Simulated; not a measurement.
What moves the pressure of TaC?

```yaml
crystal:
  lattice:
    - [0.00000, 2.23390, 2.23390]
    - [2.23390, 0.00000, 2.23390]
    - [2.23390, 2.23390, 0.00000]
  atoms:
    - { symbol: Ta, position: [0.00000, 0.00000, 0.00000] }
    - { symbol: C, position: [0.50000, 0.50000, 0.50000] }
```

Atom numbers follow the list: Ta1, C2.

The cell is the one relaxed in the Materials Project (mp-1086), not relaxed further here; entries there can be hypothetical.

Spin polarisation is left out, and whether a magnetic state lies lower isn't shown here.

Level of theory: DFT, r2SCAN, all-electron LAPW, scalar-relativistic.

Sampling and basis: a Γ-centred 13×13×13 k mesh, Fermi–Dirac smearing of 0.05 eV, basis error target 1 meV/atom, no spin polarisation.

Spin–orbit coupling is off unless a change turns it on.

In this reference run the pressure is -1.4 GPa (positive in compression). Each change below is made alone, on the same k mesh, with fractional coordinates held unless an atom is moved; x, y and z are the Cartesian axes.

**Question.** Order the changes by the shift of the pressure, most negative first.
A. functional pbesol
B. volume scaled by 1.025
C. functional pbe
D. functional lda
E. equal xy, yz and zx engineering shear strains of +2 %
F. volume scaled by 0.975

**Answer.** D (-10.9 GPa), B (-7.7 GPa), A (-5.0 GPa), E (+0.2 GPa), C (+3.0 GPa), F (+8.8 GPa).

Time and hardware: 7 timed runs behind this (inputs of 2 atoms) took 23 to 49 s of wall time each (median 26 s), on one thread (processor not recorded). Launch command of the longest: `dft run input.yaml --threads 1 --pin off --max-ram 2048MiB --backend cpu --events-out ev --progress --plain --runs-dir out`. The program was a development build.
